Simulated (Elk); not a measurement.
MnHg (P4/mmm): Kerr rotation and ellipticity

```
Mn Hg
1.0
     3.28800    0.00000    0.00000
     0.00000    3.28800    0.00000
     0.00000    0.00000    3.31300
Mn Hg
1 1
Cartesian
  1.6440 1.6440 1.6565
  0.0000 0.0000 0.0000
```

The geometry is a structure as deposited in COD, held fixed and not relaxed.

Settings: LDA, 10×10×10 k mesh, Fermi–Dirac smearing of 0.05 eV. Elk is version 11.2.3 with local patches, all-electron APW+lo. Site moments are integrated in spheres about the atoms. Seed fields start moments on Mn1↑.

Spin–orbit coupling is on, with moments along z. The ground state is converged again, to looser thresholds, on a 15×15×15 mesh, where the moments are read and the optical conductivity of independent particles is summed with a Lorentzian width of 0.5 eV and a Drude term of the same width. θ + iε = −σxy/(σxx √(1 + 4πiσxx/ω)) for light along z, polarised along x, and the spin magnetisation along +z, which has the majority spins' angular momentum along −z.

```json
{"ħω (eV)": "0.40", "rotation θ (°)": "-0.017", "ellipticity ε (°)": "+0.035", "Re σxx (10¹⁵ s⁻¹)": "7.33", "ω Im σxy (10³⁰ s⁻²)": "+0.017"}
{"ħω (eV)": "0.70", "rotation θ (°)": "-0.035", "ellipticity ε (°)": "+0.060", "Re σxx (10¹⁵ s⁻¹)": "5.16", "ω Im σxy (10³⁰ s⁻²)": "+0.041"}
{"ħω (eV)": "1.00", "rotation θ (°)": "-0.056", "ellipticity ε (°)": "+0.079", "Re σxx (10¹⁵ s⁻¹)": "4.09", "ω Im σxy (10³⁰ s⁻²)": "+0.053"}
{"ħω (eV)": "1.30", "rotation θ (°)": "-0.090", "ellipticity ε (°)": "+0.116", "Re σxx (10¹⁵ s⁻¹)": "3.57", "ω Im σxy (10³⁰ s⁻²)": "+0.065"}
{"ħω (eV)": "1.60", "rotation θ (°)": "-0.196", "ellipticity ε (°)": "+0.144", "Re σxx (10¹⁵ s⁻¹)": "3.38", "ω Im σxy (10³⁰ s⁻²)": "+0.112"}
{"ħω (eV)": "1.90", "rotation θ (°)": "-0.317", "ellipticity ε (°)": "+0.045", "Re σxx (10¹⁵ s⁻¹)": "3.46", "ω Im σxy (10³⁰ s⁻²)": "+0.197"}
{"ħω (eV)": "2.20", "rotation θ (°)": "-0.330", "ellipticity ε (°)": "-0.103", "Re σxx (10¹⁵ s⁻¹)": "3.61", "ω Im σxy (10³⁰ s⁻²)": "+0.268"}
{"ħω (eV)": "2.49", "rotation θ (°)": "-0.268", "ellipticity ε (°)": "-0.226", "Re σxx (10¹⁵ s⁻¹)": "3.80", "ω Im σxy (10³⁰ s⁻²)": "+0.314"}
{"ħω (eV)": "2.79", "rotation θ (°)": "-0.142", "ellipticity ε (°)": "-0.285", "Re σxx (10¹⁵ s⁻¹)": "4.05", "ω Im σxy (10³⁰ s⁻²)": "+0.306"}
{"ħω (eV)": "3.09", "rotation θ (°)": "-0.036", "ellipticity ε (°)": "-0.243", "Re σxx (10¹⁵ s⁻¹)": "4.44", "ω Im σxy (10³⁰ s⁻²)": "+0.240"}
{"ħω (eV)": "3.39", "rotation θ (°)": "-0.017", "ellipticity ε (°)": "-0.167", "Re σxx (10¹⁵ s⁻¹)": "4.89", "ω Im σxy (10³⁰ s⁻²)": "+0.187"}
{"ħω (eV)": "3.69", "rotation θ (°)": "-0.068", "ellipticity ε (°)": "-0.140", "Re σxx (10¹⁵ s⁻¹)": "5.35", "ω Im σxy (10³⁰ s⁻²)": "+0.252"}
{"ħω (eV)": "3.99", "rotation θ (°)": "-0.110", "ellipticity ε (°)": "-0.200", "Re σxx (10¹⁵ s⁻¹)": "5.70", "ω Im σxy (10³⁰ s⁻²)": "+0.411"}
{"ħω (eV)": "4.29", "rotation θ (°)": "-0.079", "ellipticity ε (°)": "-0.292", "Re σxx (10¹⁵ s⁻¹)": "5.73", "ω Im σxy (10³⁰ s⁻²)": "+0.373"}
{"ħω (eV)": "4.59", "rotation θ (°)": "+0.026", "ellipticity ε (°)": "-0.349", "Re σxx (10¹⁵ s⁻¹)": "5.14", "ω Im σxy (10³⁰ s⁻²)": "-0.014"}
{"ħω (eV)": "4.89", "rotation θ (°)": "+0.133", "ellipticity ε (°)": "-0.319", "Re σxx (10¹⁵ s⁻¹)": "4.42", "ω Im σxy (10³⁰ s⁻²)": "-0.330"}
{"ħω (eV)": "5.19", "rotation θ (°)": "+0.185", "ellipticity ε (°)": "-0.278", "Re σxx (10¹⁵ s⁻¹)": "3.89", "ω Im σxy (10³⁰ s⁻²)": "-0.413"}
{"ħω (eV)": "5.49", "rotation θ (°)": "+0.261", "ellipticity ε (°)": "-0.257", "Re σxx (10¹⁵ s⁻¹)": "3.55", "ω Im σxy (10³⁰ s⁻²)": "-0.495"}
{"ħω (eV)": "5.79", "rotation θ (°)": "+0.338", "ellipticity ε (°)": "-0.137", "Re σxx (10¹⁵ s⁻¹)": "3.43", "ω Im σxy (10³⁰ s⁻²)": "-0.561"}
{"ħω (eV)": "6.09", "rotation θ (°)": "+0.275", "ellipticity ε (°)": "-0.035", "Re σxx (10¹⁵ s⁻¹)": "3.35", "ω Im σxy (10³⁰ s⁻²)": "-0.437"}
{"ħω (eV)": "6.39", "rotation θ (°)": "+0.231", "ellipticity ε (°)": "-0.050", "Re σxx (10¹⁵ s⁻¹)": "3.23", "ω Im σxy (10³⁰ s⁻²)": "-0.367"}
{"ħω (eV)": "6.68", "rotation θ (°)": "+0.256", "ellipticity ε (°)": "-0.069", "Re σxx (10¹⁵ s⁻¹)": "3.14", "ω Im σxy (10³⁰ s⁻²)": "-0.406"}
{"ħω (eV)": "6.98", "rotation θ (°)": "+0.316", "ellipticity ε (°)": "-0.081", "Re σxx (10¹⁵ s⁻¹)": "3.04", "ω Im σxy (10³⁰ s⁻²)": "-0.504"}
```

Task: What spin and orbital moments go with this spectrum?

Result: Site moments (μB): Mn1 3.64, Hg2 -0.04. Cell moment 3.76 μB. Orbital moments in the spheres (μB, signed like the spin moments): Mn1 -0.007, Hg2 +0.014.

Elk makes no search for lower states. An unnamed-code run of the same cell ends with similar spin moments, but no second code checked the orbital moments or the optical spectrum, which moves with the basis, the empty states and the mesh. Elk adds the coupling by second variation, which makes splittings of heavy p states low. None of this fixes the real material's magnetic order: only patterns that fit the cell were computed, at zero temperature, with a functional that can overstate moments.

Run time: the Elk run behind this (2 atoms in its input) took 5.7 min on 2 threads of Intel Xeon 6975P-C (Granite Rapids). Command: `OMP_NUM_THREADS=2 elk`. The host was shared, so the time is rough.
